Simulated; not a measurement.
# ZrPt3 (P1): convergence with k mesh

Aim: find how far k mesh must go before the results for ZrPt3 settle, at r2SCAN. This setting moves, with any that are tied to it; all else stays.

Program: an electronic-structure code. These are calculated values, not measurements. Logs are shortened: lines on timing, memory, paths and dates and some standing lists are left out, and cuts for length are marked.

## 1. The cell of the first run

The typed cell holds 4 atoms: a = 3.990 Å, b = 3.990 Å, c = 3.990 Å, α = 90.00°, β = 90.00°, γ = 90.00°.

The cell isn't the ideal one: atoms moved at random, drawn with an rms of 0.05 Å.

## 2. With k mesh 2 × 2 × 2

Contents of input.yaml:

```yaml
crystal:
  lattice:
    - [3.99, 0.0, 0.0]
    - [0.0, 3.99, 0.0]
    - [0.0, 0.0, 3.99]
  atoms:
    - { symbol: Pt, position: [0.491526, 0.496934, 0.004434] }
    - { symbol: Pt, position: [0.50551, 0.002014, 0.504382] }
    - { symbol: Pt, position: [0.000671, 0.506151, 0.490929] }
    - { symbol: Zr, position: [-0.005279, 0.002132, -0.008118] }
hamiltonian:
  xc: r2scan
  pseudopotentials: { kind: paw }
kpoints:
  mp_grid: { grid: [2, 2, 2] }
scf:
  occupations: { method: gaussian, width: 0.05 }
output:
  forces: true
  stress: true
  eigenvalues: true
```

Potentials or basis: built-in PAW.

On the command line:

```sh
dft run input.yaml --threads 2 --pin off --max-ram 5632MiB --backend cpu --events-out ev --progress --plain --runs-dir out
```

What it wrote:

```text
Warning: RAYON_NUM_THREADS=2 ignored (pool sized by the plan → 2); use --threads N
Engine: dft, aarch64-unknown-linux-gnu
Pseudopotentials: kind: paw
Pseudopotential: Pt, paw, valence charge 18, recommended cutoff 500 eV (meta_gga), Pt.paw
Pseudopotential: Zr, paw, valence charge 12, recommended cutoff 500 eV (meta_gga), Zr.paw
Functional definition: r2SCAN
  parameter k0 = 0.174
  parameter k1 = 0.065
  parameter a1 = 4.9479
  exchange = r2scan_x(k0 = k0, k1 = k1, a1 = a1)
  correlation = r2scan_c
Crystal: 4 atoms, lattice volume = 63.521 Å³
Basis set: ecut = 500 eV, 1575 PW (Γ), exchange–correlation on 120×120×120 points (64 copies of the dense FFT grid, shifted against one another)
Bands: 40, of which v1, the nominal top of the filled ones, is band 33 counted from 1 (32 counted from 0)
Symmetry: 1 space group operations
Space group: P1 (ITA 1), of the structure as read, at distance tolerance 4.0e-5 Å
k-points: 8
Non-local potential: Pt, projectors of the file, l = 0: 3, l = 1: 2, l = 2: 2, l = 3: 1
Non-local potential: Zr, projectors of the file, l = 0: 3, l = 1: 2, l = 2: 2, l = 3: 2
PAW form: soft (Blöchl's): semilocal exchange-correlation on the pseudo side does not see the compensation charge
PAW frozen core: Pt, regenerated for the run's functional (the file was generated under x = pbe(κ = 0.804, μ = 0.2195149727645171), c = pbe(β = 0.06672455060314922))
PAW frozen core: Zr, regenerated for the run's functional (the file was generated under x = pbe(κ = 0.804, μ = 0.2195149727645171), c = pbe(β = 0.06672455060314922))
PAW one-centre angular grid: Pt, 590 points (default); XC on 160 Gauss nodes
PAW one-centre angular grid: Zr, 590 points (default); XC on 160 Gauss nodes
Initial density: superposition of atomic densities (neutral atoms: chi_scale 0, normalization atom), corrected by the library's trained network
Initial wavefunctions: pseudopotential atomic-orbital guess
Functional: x = r2scan, c = r2scan; τ floored in thin density (d = 2e-4 eV/Å³)
SCF iter   1: F=—  HF=-41808.919241 eV  |F-HF|=—  |Δ(HF+E_count)|=         —  Δρ=3.64e-2  dr2=1.53e0  dr2_τ=1.16e-1  ethr=1.77e-3  ⟨swp⟩=5.4  Hψ=1145  notcnv=0
preconditioner: auto → Resta (q_TF=auto, 2.746 Å⁻¹)  ε∞=8.2  [insulator: Δε(μ)=0.587 eV  Ē_g=10.951 eV  σ=0.050 eV  W_gap=0.57  n_scr=26 (ndim 8)  ℏωp=29.5 eV  f_vac=0.000  D(μ)=7.46/eV (n_scr^D=92)  ε∞_Penn≈8.2]
SCF iter   2: F=—  HF=-41808.632951 eV  |F-HF|=—  |Δ(HF+E_count)|=   2.86e-1  Δρ=9.60e-3  dr2=6.22e-2  dr2_τ=5.79e-2  ethr=1.77e-3  ⟨swp⟩=2.5  Hψ=517  notcnv=0  defer=13
SCF iter   3: F=—  HF=-41808.644532 eV  |F-HF|=—  |Δ(HF+E_count)|=   1.16e-2  Δρ=5.65e-3  dr2=2.00e-2  dr2_τ=8.63e-4  ethr=9.42e-5  ⟨swp⟩=2.0  Hψ=506  notcnv=0  defer=5
automatic band count: iteration 3 solves 39 bands in place of 40: the levels show a gap, and the empty bands left out lie too high to hold charge; the band table lists the bands solved (type scf.n_extra_bands for more)
SCF iter   4: F=—  HF=-41808.649247 eV  |F-HF|=—  |Δ(HF+E_count)|=   4.71e-3  Δρ=6.42e-3  dr2=3.46e-2  dr2_τ=3.43e-3  ethr=3.03e-5  ⟨swp⟩=2.0  Hψ=508  notcnv=0  defer=5
SCF iter   5: F=—  HF=-41808.647076 eV  |F-HF|=—  |Δ(HF+E_count)|=   2.17e-3  Δρ=1.52e-3  dr2=1.56e-3  dr2_τ=1.22e-4  ethr=3.03e-5  ⟨swp⟩=1.6  Hψ=318  notcnv=0  defer=5
SCF iter   6: F=—  HF=-41808.647663 eV  |F-HF|=—  |Δ(HF+E_count)|=   5.87e-4  Δρ=2.20e-3  dr2=4.14e-3  dr2_τ=3.14e-4  ethr=2.37e-6  ⟨swp⟩=2.0  Hψ=431  notcnv=0  defer=5
SCF iter   7: F=—  HF=-41808.647352 eV  |F-HF|=—  |Δ(HF+E_count)|=   3.11e-4  Δρ=7.06e-4  dr2=3.96e-4  dr2_τ=4.38e-5  ethr=2.37e-6  ⟨swp⟩=2.1  Hψ=392  notcnv=0  defer=5
SCF iter   8: F=—  HF=-41808.647362 eV  |F-HF|=—  |Δ(HF+E_count)|=   9.54e-6  Δρ=6.70e-4  dr2=3.74e-4  dr2_τ=2.35e-5  ethr=6.00e-7  ⟨swp⟩=1.2  Hψ=315  notcnv=0  defer=5
SCF iter   9: F=—  HF=-41808.647350 eV  |F-HF|=—  |Δ(HF+E_count)|=   1.16e-5  Δρ=1.76e-4  dr2=2.19e-5  dr2_τ=7.28e-7  ethr=5.67e-7  ⟨swp⟩=1.0  Hψ=307  notcnv=0  defer=5
SCF iter  10: F=—  HF=-41808.647344 eV  |F-HF|=—  |Δ(HF+E_count)|=   5.58e-6  Δρ=2.92e-5  dr2=7.96e-7  dr2_τ=4.91e-8  ethr=3.33e-8  ⟨swp⟩=1.1  Hψ=320  notcnv=0  defer=5
SCF iter  11: F=-41808.647344 eV  HF=-41808.647345 eV  |F-HF|=2.48e-8  |Δ(HF+E_count)|=   7.12e-8  Δρ=1.21e-5  dr2=6.49e-8  dr2_τ=6.38e-9  ethr=1.52e-10  ⟨swp⟩=5.6  Hψ=1245  notcnv=0
SCF 1 converged in 11 iterations: F = -41808.647344 eV  dr2 = 6.49e-8
SCF converged after 11 iterations
Free energy (F): -41808.647344 eV
Harris-Foulkes:  -41808.647345 eV  (|F-HF|=2.48e-8)
Internal energy: -41808.633054 eV  (E = F + TS)
E sigma→0 (E₀):  -41808.640199 eV
Entropy (-TS):   -0.014290 eV (-3.573 meV/atom)
Fermi energy:    22.280146 eV
--- Per-component energies (eV) ---
  E_band       = -531.820427
  E_kinetic    = 2255.732726
  E_local      = -5268.823731  (includes V_loc(G=0)·N_el)
  E_nonlocal   = 680.873626
  E_hartree    = 1964.613928
  E_xc         = -911.622395
  E_vxc        = -1232.549336  (∫ρ·V_xc dr)
  E_paw        = -31410.343581  (= ΣΔE_a)
  E_vpaw       = -974.358659  (= ΣTr[D̂ρ^β])
  E_aug_tail   = 0.000453  (compensation charges beyond the density's cutoff)
  E_vtau       = 78.090905  (kinetic-family band-sum trace: ∫τ·v_τ [+ j·A + Jᵃ·Aᵃ] dr)
  E_ewald      = -9118.204856
  E_core_change = -0.859225  (= ΣΔE_core)
  E_smearing   = -0.014290  (= −TS)
  E_closure    = 0.000000  (closes the sum)
  Σ components = -41808.647344   (vs F -41808.647344, Δ=0.00e0)
--- Forces (eV/Å), atoms counted from 1 ---
  atom   1  Pt    -0.06011360    -0.03299441     0.10108819
  atom   2  Pt     0.00713368     0.00235488    -0.06009521
  atom   3  Pt     0.01113092     0.03775047    -0.10937632
  atom   4  Zr     0.04184747    -0.00710766     0.06835908
  max |Σ_I F_I| component: 2.43e-5 eV/Å
--- Stress (GPa, compression-positive) ---
       11.920115      -0.260012      -0.505435
       -0.260011      11.043078       0.182791
       -0.505435       0.182791      11.931322
  P = ⅓ Tr σ = 11.6315 GPa (116.315 kbar)
--- Band table (eV; the first three rows and the last of 8) ---
  k-point 0: bands = ["-78.5110", "-78.4817", "-78.4795", "-32.2914", "-32.2898", "-32.2871", "-32.1361", "-32.1330", "-32.1314", "-31.9906", "-31.9875", "-31.9861", "-29.5124", "-6.8043", "-6.7980", "-6.7907", "12.2240", "14.9085", "14.9164", "15.2754", "15.5431", "15.5492", "15.5529", "18.5391", "18.5497", "18.5574", "20.5336", "20.5388", "21.6375", "22.2248", "22.2449", "22.2462", "24.2253", "24.3041", "24.3135", "24.8986", "24.9874", "26.4442", "26.4522"]
  k-point 1: bands = ["-78.5002", "-78.4925", "-78.4796", "-32.2370", "-32.2323", "-32.1973", "-32.1652", "-32.1534", "-32.1322", "-32.1031", "-32.0202", "-32.0182", "-29.4904", "-6.9106", "-6.8172", "-6.8075", "14.6799", "15.3928", "16.3498", "16.4846", "16.6271", "17.2543", "17.4758", "17.4867", "17.8962", "17.9166", "18.7498", "19.2687", "19.5867", "19.6093", "19.6321", "20.8342", "22.2346", "22.6234", "22.6246", "23.9758", "24.0786", "26.2834", "28.4638"]
  k-point 2: bands = ["-78.5022", "-78.4886", "-78.4815", "-32.2376", "-32.2328", "-32.1970", "-32.1606", "-32.1565", "-32.1354", "-32.0975", "-32.0227", "-32.0186", "-29.4905", "-6.8996", "-6.8210", "-6.8148", "14.6845", "15.3865", "16.3534", "16.4870", "16.6204", "17.2147", "17.4832", "17.5208", "17.8979", "17.9090", "18.7565", "19.2874", "19.5649", "19.6028", "19.6250", "20.8442", "22.1836", "22.6362", "22.6830", "23.9712", "24.0831", "26.2799", "28.4691"]
  k-point 7: bands = ["-78.4927", "-78.4910", "-78.4884", "-32.3445", "-32.2884", "-32.2853", "-32.2829", "-32.0344", "-32.0330", "-32.0286", "-31.9808", "-31.9782", "-29.5041", "-6.8506", "-6.8444", "-6.8371", "14.7300", "14.7315", "14.7383", "15.5692", "17.8829", "17.8902", "17.8987", "18.5528", "18.5625", "18.5733", "18.9987", "19.0080", "21.4131", "21.7427", "21.7598", "21.7738", "22.2340", "22.2358", "22.2500", "24.1606", "24.1762", "24.1888", "25.6623"]
```

Wall time 3.1 s (2 threads of Arm Neoverse V2, shared host); peak memory 0.43 GiB.

Results:

```yaml
Free_energy: -41808.6473 eV
Pressure: 11.6 GPa
Largest_force: 0.122 eV/Å
Band_gap_on_the_k_mesh: none (metal or under the smearing width)
```

## 3. With k mesh 3 × 3 × 3

Changes to input.yaml since step 2:

```diff
@@ -14,3 +14,3 @@
 kpoints:
-  mp_grid: { grid: [2, 2, 2] }
+  mp_grid: { grid: [3, 3, 3] }
 scf:
```

Potentials or basis: built-in PAW.

On the command line:

```sh
dft run input.yaml --threads 2 --pin off --max-ram 5632MiB --backend cpu --events-out ev --progress --plain --runs-dir out
```

It took 4.4 s on 2 threads of Arm Neoverse V2, shared host; peak memory 0.41 GiB.

Results:

```yaml
Free_energy: -41809.6722 eV
Pressure: 7.6 GPa
Largest_force: 0.412 eV/Å
Band_gap_on_the_k_mesh: none (metal or under the smearing width)
```

## 4. With k mesh 4 × 4 × 4

Changes to input.yaml since step 3:

```diff
@@ -14,3 +14,3 @@
 kpoints:
-  mp_grid: { grid: [3, 3, 3] }
+  mp_grid: { grid: [4, 4, 4] }
 scf:
```

On the command line:

```sh
dft run input.yaml --threads 2 --pin off --max-ram 5632MiB --backend cpu --events-out ev --progress --plain --runs-dir out
```

Run time: 8.1 s. Hardware: 2 threads of Arm Neoverse V2, shared host; peak memory 0.45 GiB.

What came out:

```
Free energy            : -41809.7787 eV
Pressure               : 6.6 GPa
Largest force          : 0.449 eV/Å
Band gap on the k mesh : none (metal or under the smearing width)
```

## 5. With k mesh 5 × 5 × 5

Changes to input.yaml since step 4:

```diff
@@ -14,3 +14,3 @@
 kpoints:
-  mp_grid: { grid: [4, 4, 4] }
+  mp_grid: { grid: [5, 5, 5] }
 scf:
```

On the command line:

```sh
dft run input.yaml --threads 2 --pin off --max-ram 5632MiB --backend cpu --events-out ev --progress --plain --runs-dir out
```

Wall time 14 s (2 threads of Arm Neoverse V2, shared host); peak memory 0.48 GiB.

What came out:

```
Free energy            : -41809.7581 eV
Pressure               : 6.5 GPa
Largest force          : 0.483 eV/Å
Band gap on the k mesh : none (metal or under the smearing width)
```

## 6. With k mesh 6 × 6 × 6

Changes to input.yaml since step 5:

```diff
@@ -14,3 +14,3 @@
 kpoints:
-  mp_grid: { grid: [5, 5, 5] }
+  mp_grid: { grid: [6, 6, 6] }
 scf:
```

Potentials or basis: built-in PAW.

On the command line:

```sh
dft run input.yaml --threads 2 --pin off --max-ram 5632MiB --backend cpu --events-out ev --progress --plain --runs-dir out
```

Wall time 26 s (2 threads of Arm Neoverse V2, shared host); peak memory 0.57 GiB.

Results (log left out):

```yaml
Free_energy: -41809.7588 eV
Pressure: 6.4 GPa
Largest_force: 0.484 eV/Å
Band_gap_on_the_k_mesh: none (metal or under the smearing width)
```

## 7. With k mesh 8 × 8 × 8

Changes to input.yaml since step 6:

```diff
@@ -14,3 +14,3 @@
 kpoints:
-  mp_grid: { grid: [6, 6, 6] }
+  mp_grid: { grid: [8, 8, 8] }
 scf:
```

On the command line:

```sh
dft run input.yaml --threads 2 --pin off --max-ram 5632MiB --backend cpu --events-out ev --progress --plain --runs-dir out
```

It took 55 s on 2 threads of Arm Neoverse V2, shared host; peak memory 0.85 GiB.

Results (log left out):

```
Free energy            : -41809.7558 eV
Pressure               : 6.4 GPa
Largest force          : 0.493 eV/Å
Band gap on the k mesh : none (metal or under the smearing width)
```

## 8. With k mesh 9 × 9 × 9

Changes to input.yaml since step 7:

```diff
@@ -14,3 +14,3 @@
 kpoints:
-  mp_grid: { grid: [8, 8, 8] }
+  mp_grid: { grid: [9, 9, 9] }
 scf:
```

On the command line:

```sh
dft run input.yaml --threads 2 --pin off --max-ram 5632MiB --backend cpu --events-out ev --progress --plain --runs-dir out
```

Run time: 82 s. Hardware: 2 threads of Arm Neoverse V2, shared host; peak memory 1.1 GiB.

Results (log left out):

```
Free energy            : -41809.7611 eV
Pressure               : 6.5 GPa
Largest force          : 0.486 eV/Å
Band gap on the k mesh : none (metal or under the smearing width)
```

## 9. With k mesh 11 × 11 × 11

Changes to input.yaml since step 8:

```diff
@@ -14,3 +14,3 @@
 kpoints:
-  mp_grid: { grid: [9, 9, 9] }
+  mp_grid: { grid: [11, 11, 11] }
 scf:
```

Potentials or basis: built-in PAW.

On the command line:

```sh
dft run input.yaml --threads 2 --pin off --max-ram 5632MiB --backend cpu --events-out ev --progress --plain --runs-dir out
```

Run time: 2.3 min. Hardware: 2 threads of Arm Neoverse V2, shared host; peak memory 1.6 GiB.

Results (log left out):

```
Free energy            : -41809.7667 eV
Pressure               : 6.4 GPa
Largest force          : 0.490 eV/Å
Band gap on the k mesh : none (metal or under the smearing width)
```

## 10. The series at a glance

```tsv
k mesh	energy less the tightest run, at zero smearing (meV/atom)	pressure (GPa)	largest force (eV/Å)	SCF cycles	CPU time (s)	peak memory (GiB)
2 × 2 × 2	281.58	11.63	0.122	11	6	0.43
3 × 3 × 3	24.24	7.55	0.412	8	8.5	0.41
4 × 4 × 4	-2.91	6.61	0.449	8	16	0.45
5 × 5 × 5	2.23	6.47	0.483	8	28	0.48
6 × 6 × 6	1.99	6.44	0.484	8	51	0.57
8 × 8 × 8	2.71	6.39	0.493	8	110	0.85
9 × 9 × 9	1.46	6.47	0.486	9	160	1.1
11 × 11 × 11	0.00	6.42	0.490	8	270	1.6
```

Against the tightest run, the pressure stays within 0.1 GPa from 5 × 5 × 5 on; the largest force stays within 0.005 eV/Å from 8 × 8 × 8 on. Not settled before the last step: the energy (to 1 meV/atom). Meshes of other sizes hit other points, so gaps and Fermi surfaces needn't settle smoothly. The tightest run that finished is the yardstick and may itself not be fully converged.

Caveats: the PAW data sets come from PBE, with cores solved anew for the run's functional, which leaves a small shift of forces and pressure.
